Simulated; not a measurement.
# AlHO2: the band gap up the ladder of functionals

One table from this session's results is given with a row withheld; the runs are named, their logs left out.

Code: an electronic-structure code. PAW datasets, plane waves. No spin polarisation and no zero-point or thermal motion.

## The structure to begin with

The cell was relaxed beforehand with r2SCAN.

It is orthorhombic, Pnnm (No. 58); a = 4.148 Å, b = 4.683 Å, c = 2.832 Å in the conventional setting, 6.88 Å³ an atom. Around Al lie 6 O at 1.91–1.93 Å; around H lie 2 O at 1.20 Å; around O lie 1 H at 1.20 Å.

Structure file:

```
CELL_PARAMETERS angstrom
4.14825 0.00000 0.00000
0.00000 4.68340 0.00000
0.00000 0.00000 2.83192
ATOMIC_POSITIONS crystal
Al 0.50000 0.50000 0.50000
Al 0.00000 0.00000 0.00000
H 0.50000 0.00000 0.50000
H 0.00000 0.50000 0.00000
O 0.73894 0.14583 0.50000
O 0.26106 0.85417 0.50000
O 0.76106 0.64583 0.00000
O 0.23894 0.35417 0.00000
```

Set-up of the first run:

input.yaml reads:

```yaml
crystal:
  lattice:
    - [4.1482502174, 0.0, 0.0]
    - [0.0, 4.6834045445, 0.0]
    - [0.0, 0.0, 2.8319158045]
  atoms:
    - { symbol: Al, position: [0.5, 0.5, 0.5] }
    - { symbol: Al, position: [0.0, 0.0, 0.0] }
    - { symbol: H, position: [0.5, 0.0, 0.5] }
    - { symbol: H, position: [0.0, 0.5, 0.0] }
    - { symbol: O, position: [0.7389440533, 0.1458330213, 0.5] }
    - { symbol: O, position: [0.2610559467, 0.8541669787, 0.5] }
    - { symbol: O, position: [0.7610559467, 0.6458330213, 0.0] }
    - { symbol: O, position: [0.2389440533, 0.3541669787, 0.0] }
kpoints:
  mp_grid: { grid: [6, 6, 10] }
  band_path:
    path:
      - [[0.0, 0.0, 0.0], [0.5, 0.0, 0.0], [0.5, 0.5, 0.0], [0.0, 0.5, 0.0], [0.0, 0.0, 0.0], [0.0, 0.0, 0.5], [0.5, 0.0, 0.5], [0.5, 0.5, 0.5], [0.0, 0.5, 0.5], [0.0, 0.0, 0.5]]
      - [[0.5, 0.0, 0.0], [0.5, 0.0, 0.5]]
      - [[0.0, 0.5, 0.0], [0.0, 0.5, 0.5]]
      - [[0.5, 0.5, 0.0], [0.5, 0.5, 0.5]]
    npoints: 10
hamiltonian:
  xc: pbe
scf:
  occupations: { method: fermi_dirac, width: 0.02 }
  n_extra_bands: 6
output:
  forces: true
  stress: true
  eigenvalues: true
  write_density: true
  write_potential: true
  elf: true
  volumetric_format: npy
```

Started as:

```sh
> dft run input.yaml --threads 4 --pin off --max-ram 5529MiB --backend cpu --events-out ev --progress --plain --runs-dir out
```

Steps of the session up to this table: PBE bands along the symmetry lines; r2SCAN; HSE06; PBE0 at the same geometry.

One table of the session follows, with a row left open; its other results are not shown here.

```
 level  gap (eV)
   PBE      6.29
r2SCAN      7.13
 HSE06         ?
  PBE0      8.85
```

Estimate the missing values for HSE06.

The run gave: gap (eV): 8.10. In the column «gap (eV)» it lies between r2SCAN (7.13) and PBE0 (8.85).

Meshes: PBE 6×6×10, r2SCAN 6×6×10, HSE06 4×4×6, PBE0 4×4×6

What this shows: PBE gives the least gap, 6.29 eV, and PBE0 the largest, 8.85 eV. Against HSE06, PBE is short by 1.81 eV, at 78 % of it, and r2SCAN 88 %. PBE0 lies 0.75 eV above HSE06, which differs from it by screening the long-range exchange.

To keep in mind: Warnings in the runs' records: stress exchange threshold loose, stress scf threshold loose.

Wall times with 8 atoms in the input: PBE band structure, 5.9 s; r2SCAN single point, 9.8 s; PBE0 single point, 83 s; HSE06 single point, 86 s. They ran on 4 threads of AMD EPYC (Zen 3). This isn't a like-for-like benchmark. The hosts were shared with other jobs. The program was a development build.
